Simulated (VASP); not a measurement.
# GaS, self-consistent run: which settings are enough?

GaS, P6_3/mmc (no. 194), 8 atoms in the cell. LDA; PAW potentials Ga_d, S (LDA set). VASP 6.6.1.

Wanted: energy within 0.2 meV/atom; levels at the zone centre within 0.003 eV.

What the run is for: comparing ways to start.

Levels at the zone centre: counted from the valence top at that point.

POSCAR:
```
GaS
1.0
    3.5850000000      0.0000000000      0.0000000000
   -1.7925000000      3.1047010726      0.0000000000
    0.0000000000      0.0000000000     15.5000000000
Ga S
4 4
Direct
    0.6666666667      0.3333333333      0.8300000000
    0.3333333333      0.6666666667      0.3300000000
    0.6666666667      0.3333333333      0.6700000000
    0.3333333333      0.6666666667      0.1700000000
    0.6666666667      0.3333333333      0.4000000000
    0.3333333333      0.6666666667      0.9000000000
    0.6666666667      0.3333333333      0.1000000000
    0.3333333333      0.6666666667      0.6000000000
```

## How the run starts

| How the run starts | Energy less reference (meV/atom) | Levels at the zone centre, largest deviation (eV) | Time (s) |
|---|---|---|---|
| from scratch: 14 SCF iterations | 0.00 | 0.0000 | 63 |
| density of a coarse mesh (ICHARG 1): 14 + 11 SCF iterations (time of both runs) | 0.00 | 0.0000 | 68 |
| orbitals of a lower cutoff (ISTART 1): 15 + 5 SCF iterations (time of both runs) | 0.00 | 0.0000 | 65 |
| orbitals of a loose run: 10 + 5 SCF iterations (time of both runs) | 0.00 | 0.0001 | 48 |

## Question

For each series: keep the first row unless others stay within the tolerance and take at least 30 % less time, and then take the fastest.

## Answer

- How the run starts: from scratch: 14 SCF iterations

The chosen settings are those of the reference run.

Values of the reference run: Levels at the zone centre: -1.426, 0, 1.432 eV from the valence top at Gamma.

## The input

INCAR:
```
SYSTEM = GaS
  ALGO = Normal
  EDIFF = 1E-6
  EFERMI = MIDGAP
  ENCUT = 400
  GGA = CA
  GGA_COMPAT = .FALSE.
  ISIF = 2
  ISMEAR = 0
  LASPH = .TRUE.
  LCHARG = .FALSE.
  LREAL = .FALSE.
  LWAVE = .FALSE.
  NELM = 120
  PREC = Accurate
  SIGMA = 0.03
```

KPOINTS:
```
k-points
0
Gamma
  8 8 2
```

Commands:
```
cat potpaw_LDA.64/Ga_d/POTCAR potpaw_LDA.64/S/POTCAR > POTCAR
mpirun -np 1 vasp_std > vasp.out
```

The chosen input took VASP 6.6.1 63 s on 1 core (AMD EPYC 9R45 (Zen 5)), a shared host.

## An input that fails: restart asked without its files

VASP's message: ERROR: charge density could not be read from file CHGCAR for ICHARG>10.

Changes against the starting input:
```
- NELM = 120
+ NELM = 60
+ ICHARG = 11
```
